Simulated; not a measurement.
## K3VS4: calculated against measured nuclear parameters

Cell of run 1: a computed structure from the Materials Project (it need not be an observed phase), taken as it stands.

```cif
data_K3VS4
_symmetry_space_group_name_H-M 'Pnma'
_symmetry_Int_Tables_number 62
_cell_length_a 9.1511
_cell_length_b 10.5830
_cell_length_c 9.2085
_cell_angle_alpha 90.000
_cell_angle_beta 90.000
_cell_angle_gamma 90.000
loop_
_atom_site_label
_atom_site_type_symbol
_atom_site_symmetry_multiplicity
_atom_site_Wyckoff_symbol
_atom_site_fract_x
_atom_site_fract_y
_atom_site_fract_z
K1 K 8 d 0.0533 0.9553 0.2079
K2 K 4 c 0.1378 0.2500 0.4170
V V 4 c 0.7835 0.7500 0.0145
S17 S 8 d 0.3311 0.0824 0.0510
S18 S 4 c 0.1971 0.2500 0.7527
S22 S 4 c 0.0003 0.2500 0.0795
```

One atom of each set is listed.

All runs are DFT with the program (plane waves and PAW, scalar-relativistic unless spin–orbit coupling is named, Γ-centred meshes, Fermi–Dirac smearing) in this cell.

Run 1: PBE, atoms as given; 420 eV, 3×3×3 k-points, smearing 0.02 eV.
Run 2: PBE, atoms relaxed; 420 eV, 3×3×3 k-points, smearing 0.02 eV.
Run 3: r2SCAN, at the relaxed atoms; 500 eV, 3×3×3 k-points, smearing 0.02 eV.
Run 4: LDA, at the relaxed atoms; 420 eV, 3×3×3 k-points, smearing 0.02 eV.

Relaxed positions (PBE, cell held):

K1 (0.0531, 0.9550, 0.2077)
K2 (0.1381, 0.2500, 0.4167)
V (0.7833, 0.7500, 0.0144)
S17 (0.3317, 0.0819, 0.0510)
S18 (0.1975, 0.2500, 0.7520)
S22 (0.9997, 0.2500, 0.0798)

⁵¹V: I = 7/2, Q = -52.00 mb (Pyykkö 2018). C_Q = eQV_zz/h.

Problem. Give |C_Q| of ⁵¹V, η at V for each run, and set them against experiment.

Solution. 

```
    quantity  unit  measured  run 1  run 2  run 3  run 4
|C_Q| of ⁵¹V   MHz     0.653  0.807  0.825  0.799  0.817
      η at V     –     0.546   0.69   0.72   0.70   0.75
```

The runs' values of the |C_Q| of ⁵¹V lie within 4 % of one another and miss by +22 % to +26 %, so the changes tried here don't explain the miss. For the η at V, the closest is run 1 (+0.15), the farthest run 4 (+0.20).

**Where the measured values come from.**

“Optical and Electrical Properties of A3[VS4] (A = Na, K) Synthesized via a Straightforward and Scalable Solid-State Method”, 2024, pmc:11190978 reports, for a powder: |C_Q| of ⁵¹V 653 kHz at 300 K; η at V 0.546 at 300 K. On the |C_Q| of ⁵¹V: from a lineshape fit with four overlapping sites; possible small disorder or distortions in the lattice. On the η at V: from a lineshape fit with four overlapping sites; possible small disorder or distortions in the lattice.

The cell is a computed one and can differ from the measured cell by some per cent in volume. The runs hold the atoms at rest, while the measurements include thermal motion.

In run 4 the atoms aren't at the calculated equilibrium (largest force 0.38 eV/Å).

Timing: 4 timed runs behind this (inputs of 32 atoms) needed 20 to 47 s of wall time each, on 4 threads of AMD EPYC 9R14 (Zen 4). Launch command: `dft run input.yaml --threads 4 --pin off --max-ram 8192MiB --backend cpu --events-out ev --progress --plain --runs-dir out`. The hosts were shared with other jobs. The program was a development build.
